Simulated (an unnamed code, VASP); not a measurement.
## HfO2: VASP and the unnamed code over several settings

```xyz
6
Lattice="3.5580 0.0000 0.0000 0.0000 3.5580 0.0000 0.0000 0.0000 5.1719" Properties=species:S:1:pos:R:3 pbc="T T T"
Hf    0.0000    0.0000    0.0000
Hf    1.7790    1.7790    2.5859
O     0.0000    1.7790    1.0199
O     1.7790    0.0000    1.5660
O     1.7790    0.0000    4.1519
O     0.0000    1.7790    3.6059
```

Measurements of this composition are mostly on another form, of space group No. 14.

Single points on this cell with VASP 6.6.1 and the unnamed code. Each row is one pair of runs. Alike in all rows: spin: off; k mesh: 8 × 8 × 5; smearing: fermi-dirac, width 0.05 eV; VASP's potentials, cutoff: VASP PAW PBE potentials, release 64 (Hf_pv, O), 520 eV.

```csv
level,"unnamed code's potentials, cutoff","gap on the k mesh at the Fermi level (eV), VASP","gap on the k mesh at the Fermi level (eV), the unnamed code","least direct gap on the mesh (eV), VASP","least direct gap on the mesh (eV), the unnamed code","pressure (GPa), VASP","pressure (GPa), the unnamed code"
PBE,"unnamed-code PAW, 420 eV",4.76,4.78,4.83,4.84,6.5,10.0
PBE,"unnamed-code PAW earlier set, 900 eV",4.76,4.77,4.83,4.83,6.5,10.1
PBE,"JTH PAW, 1380 eV",4.76,4.77,4.83,4.84,6.5,7.3
PBE,"SPMS NC, 1034 eV",4.76,4.81,4.83,4.88,6.5,7.6
PBE,"PseudoDojo standard (PBE files), 1143 eV",4.76,4.81,4.83,4.88,6.5,7.4
PBE,"PseudoDojo stringent (PBE files), 1796 eV",4.76,4.78,4.83,4.84,6.5,9.2
PBE,"unnamed-code NC, 1240 eV",4.76,4.77,4.83,4.84,6.5,10.0
```

Gap on the k mesh at the fermi level (eV): the two programs differ by at most 0.05; least direct gap on the mesh (eV): the two programs differ by at most 0.046; pressure (GPa): the two programs differ by at most 3.55.

Caveats: spin-orbit coupling is left out, which moves the levels of the heavy elements (some rows); an odd mesh through Γ misses points on the zone boundary, where band edges often lie (VASP); odd divisions of the mesh miss points on the zone boundary, where band edges often lie, so the gap on the mesh can be too wide (unnamed code); the pressure holds a Pulay correction of +0.8 GPa for the finite cutoff (unnamed code); the pressure holds a Pulay correction of +0.5 GPa for the finite cutoff (unnamed code).

Wall times: PBE single point in the unnamed code (7 runs), 4.8 to 69 s each on 2 threads. They ran on various AMD EPYC and Intel Xeon processors. The hosts were shared, so the times are rough. The unnamed code was a development build.
